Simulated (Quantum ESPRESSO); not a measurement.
Al2O3 under changes of volume

One of the cells (11.853 Å³/atom); the others are scaled copies at fixed shape and fractional positions:

```
Al O
1.0
     4.43348   -2.86990    0.00000
     4.43348    2.86990    0.00000
    -2.18855    0.00000    4.65786
Al O
4 6
Direct
  0.74202 0.92725 0.41896
  0.25798 0.07275 0.58104
  0.92725 0.74202 0.91896
  0.07275 0.25798 0.08104
  0.39269 0.18062 0.35495
  0.95736 0.04264 0.25000
  0.81938 0.60731 0.14505
  0.60731 0.81938 0.64505
  0.04264 0.95736 0.75000
  0.18062 0.39269 0.85495
```

The cell comes from a database or a generator and needn't be the stable form of this composition.

- Program: Quantum ESPRESSO 7.5
- Functional: LDA
- Potentials or basis: GBRV 1.5 LDA
- Cutoff: 612 eV
- Density cutoff: 4898 eV
- k mesh: 6 × 6 × 6
- Occupations: fermi-dirac, width 0.05 eV
- Spin: no spin polarisation

```csv
volume (Å³/atom),energy over the lowest point (meV/atom),pressure (GPa),gap on the mesh (eV),largest force (eV/Å)
11.142,4.11,4.7,4.84,0.319
11.379,0.00,0.7,4.70,0.175
11.616,1.57,-3.0,4.56,0.111
11.853,8.24,-6.2,4.42,0.301
12.090,19.51,-9.2,4.29,0.476
12.327,?,?,?,?
12.564,54.08,-14.2,4.03,0.789
```

Question: What does the run at 12.327 Å³/atom give?

Answer: Energy over the lowest point 34.93 meV/atom; pressure -11.8 GPa; gap on the mesh 4.16 eV; largest force 0.639 eV/Å.

Worked out: A Birch-Murnaghan fit of order 3 (a polynomial in V^(-2/3)) to the other rows has its minimum at 11.43 Å³/atom with B0 = V·E''(V) = 181 GPa and B' = 4.1 at fixed shape and positions, which overstates the stiffness. It gives 34.93 meV/atom at 12.327 Å³/atom, against the run's 34.93, and -dE/dV = -11.7 GPa, against -11.8. A straight line through the other rows of the gap, of slope -6.75 eV per unit of ln V (its deformation potential), gives 4.16 eV, against the run's 4.16.

Energies are extrapolated to zero smearing.

A mesh can miss the band edges.

Cost: 7 timed runs behind this (LDA single point; inputs of 10 atoms) took 95 s to 1.7 min of wall time each (median 1.7 min), on 2 MPI ranks of Arm Neoverse V2. Launch command: `OMP_NUM_THREADS=1 mpirun -n 2 pw.x -nk 2 -in pw.in > pw.out`. The hosts were shared with other jobs.
